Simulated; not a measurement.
# CaGaSiH: frozen-core PAW against all-electron methods

```
Ca Ga Si H
1.0
     4.09110    0.00000    0.00000
    -2.04555    3.54300    0.00000
     0.00000    0.00000    4.76280
Ca Ga Si H
1 1 1 1
Direct
  0.33333 0.66667 0.00000
  0.00000 0.00000 0.55680
  0.66667 0.33333 0.43370
  0.00000 0.00000 0.92500
```

Atom numbers follow the list: Ca1, Ga2, Si3, H4.

The cell is COD entry 4124017, as deposited and not checked against the literature; nothing was relaxed.

Methods: DFT, PBE, PAW with the program's default frozen-core files, scalar-relativistic; DFT, PBE, all-electron PAW with datasets made for the crystal, scalar-relativistic; DFT, PBE, all-electron LAPW, scalar-relativistic.

For PAW: a Γ-centred 7×7×5 k mesh, Fermi–Dirac smearing of 0.03 eV, cutoff 420 eV, no spin polarisation. The crystal-made all-electron datasets (AE datasets) take a cutoff of 360 eV at this cell. LAPW targets a basis error of 0.5 meV/atom. The runs share mesh, smearing and spin set-up. Plane-wave (PAW) pressures include the program's estimate of the Pulay term.

Stress and pressure are positive in compression.

Levels count from the top of the valence band.

```json
{"quantity": "pressure (GPa)", "PAW": "0.11", "AE datasets": "0.09", "LAPW": "0.09"}
{"quantity": "stress xx (GPa)", "PAW": "0.13", "AE datasets": "0.12", "LAPW": "0.12"}
{"quantity": "stress zz (GPa)", "PAW": "0.06", "AE datasets": "0.04", "LAPW": "0.04"}
{"quantity": "force on Ga2, z (eV/Å)", "PAW": "-0.028", "AE datasets": "-0.027", "LAPW": "-0.027"}
{"quantity": "force on H4, z (eV/Å)", "PAW": "0.032", "AE datasets": "0.031", "LAPW": "0.031"}
{"quantity": "band gap (eV)", "PAW": "0.263", "AE datasets": "0.265", "LAPW": "0.265"}
{"quantity": "highest filled level at A (eV)", "PAW": "0.000", "AE datasets": "0.000", "LAPW": "0.000"}
{"quantity": "lowest empty level at A (eV)", "PAW": "1.422", "AE datasets": "1.424", "LAPW": "1.424"}
{"quantity": "highest filled level at L (eV)", "PAW": "-2.191", "AE datasets": "-2.191", "LAPW": "-2.191"}
{"quantity": "lowest empty level at L (eV)", "PAW": "1.146", "AE datasets": "1.149", "LAPW": "1.149"}
{"quantity": "highest filled level at K (eV)", "PAW": "-0.936", "AE datasets": "-0.936", "LAPW": "-0.936"}
{"quantity": "lowest empty level at K (eV)", "PAW": "0.472", "AE datasets": "0.474", "LAPW": "0.474"}
{"quantity": "field gradient Vzz at Ca1 (10²¹ V/m²)", "PAW": "1.49", "AE datasets": "1.49", "LAPW": "–"}
{"quantity": "field gradient Vzz at Ga2 (10²¹ V/m²)", "PAW": "6.42", "AE datasets": "6.42", "LAPW": "–"}
{"quantity": "field gradient Vzz at Si3 (10²¹ V/m²)", "PAW": "-2.00", "AE datasets": "-2.04", "LAPW": "–"}
{"quantity": "field gradient Vzz at H4 (10²¹ V/m²)", "PAW": "0.31", "AE datasets": "0.31", "LAPW": "–"}
```

PAW's pressure differs from the LAPW value by about 0.01 GPa or less.

Timing: 3 timed runs behind this (inputs of 4 atoms) took 19 to 34 s of wall time each, on one thread (processor not recorded). The program was a development build.
